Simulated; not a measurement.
**Epitaxial strain in PIr2: moduli and critical thickness**

Method: DFT PBEsol, scalar-relativistic, plane waves, PAW. Run with 420 eV cutoff, 10×10×6 k-mesh, Gaussian smearing of 0.10 eV, no spin polarisation.

Reference structure (relaxed):

```xyz
6
Lattice="2.7663 2.7663 0.0000 -2.7663 2.7663 0.0000 0.0000 0.0000 5.5327" Properties=species:S:1:pos:R:3 pbc="T T T"
P     0.0000    0.0000    0.0000
P     0.0000    2.7663    2.7663
Ir   -1.3832    1.3832    4.1495
Ir    1.3832    1.3832    4.1495
Ir    1.3832    1.3832    1.3832
Ir   -1.3832    1.3832    1.3832
```

The a-b plane is strained alike in both directions, as on a substrate, while c and the atoms relax within the symmetry that the strain leaves. Stress is positive in compression; energies are free energies at the smearing used, per atom. In a metal the modulus and the response of c depend on the k mesh and the smearing, and in simple metals such as Al they can be off by tens of per cent.

Spin–orbit coupling is left out, which can shift energies with elements as heavy as these.

| strain (%) | c (Å) | σ in plane (GPa) | ΔE (meV/atom) |
| --- | --- | --- | --- |
| -4.5 | 5.6839 | 38.18 | 142.44 |
| -3.0 | 5.6236 | 24.13 | 61.85 |
| -1.5 | 5.5720 | 11.60 | 15.48 |
| +0.0 | 5.5327 | 0.30 | 0.00 |
| +1.5 | 5.4933 | -9.48 | 12.34 |
| +3.0 | 5.4626 | -17.99 | 49.40 |
| +4.5 | 5.4352 | -25.16 | 107.97 |

**Question.** Get the biaxial modulus twice, from the stresses and from the energies of the innermost pair.

**Answer.** From stress: M = −Δσ/Δε = (11.60 − (-9.48)) / 0.030 = 703 GPa. Two in-plane directions each store σε/2, so the energy density is Mε²: M = (mean ΔE)/(V ε²) = 13.91 meV / (14.113 Å³ × 0.015²) × 0.16022 GPa Å³/meV = 702 GPa. The two agree.

**Question.** How well does Mε², with M from the stresses, predict the outermost points?

**Answer.** 125.3 meV predicted against 142.4 computed at -4.5 %; 125.3 meV predicted against 108.0 computed at +4.5 %. Compression costs more than stretching, the usual sign of bonds that stiffen as they shorten.

**Question.** How does c respond, and up to what thickness can a film with 1 % or 2 % misfit stay coherent on a thick substrate?

**Answer.** c answers with ε_c = −0.47 ε. In an isotropic solid that ratio is 2ν/(1 − ν), so ν = r/(2 + r) = 0.19. A film of thickness h stores Mε²h per area, 70.3 mJ/m² per nm at 1 %. The Matthews–Blakeslee balance for pure edge misfit dislocations, h = b/(8πf(1 + ν)) × (ln(h/b) + 1), with b taken as the in-plane vector a = 3.91 Å, solved by iteration, gives 4.5 nm at f = 1 % and 1.6 nm at 2 %. This is an isotropic estimate in which the moduli cancel; the real Burgers vector, glide system, anisotropy and slow kinetics can shift it by a factor of a few, mostly upward.

Wall times with 6 atoms in the input, where recorded: PBEsol single point, 7.6 s on one thread of Intel Xeon 6975P-C (Granite Rapids); PBEsol cell relaxation (6 runs), 1.9 to 3.1 min each on one thread of Arm Neoverse N1. Launch command: `dft run input.yaml --threads 1 --pin off --max-ram 2560MiB --backend cpu --events-out ev --progress --plain --runs-dir out`. Each time covers all that its run computed. The hosts were shared, and the program was a development build.
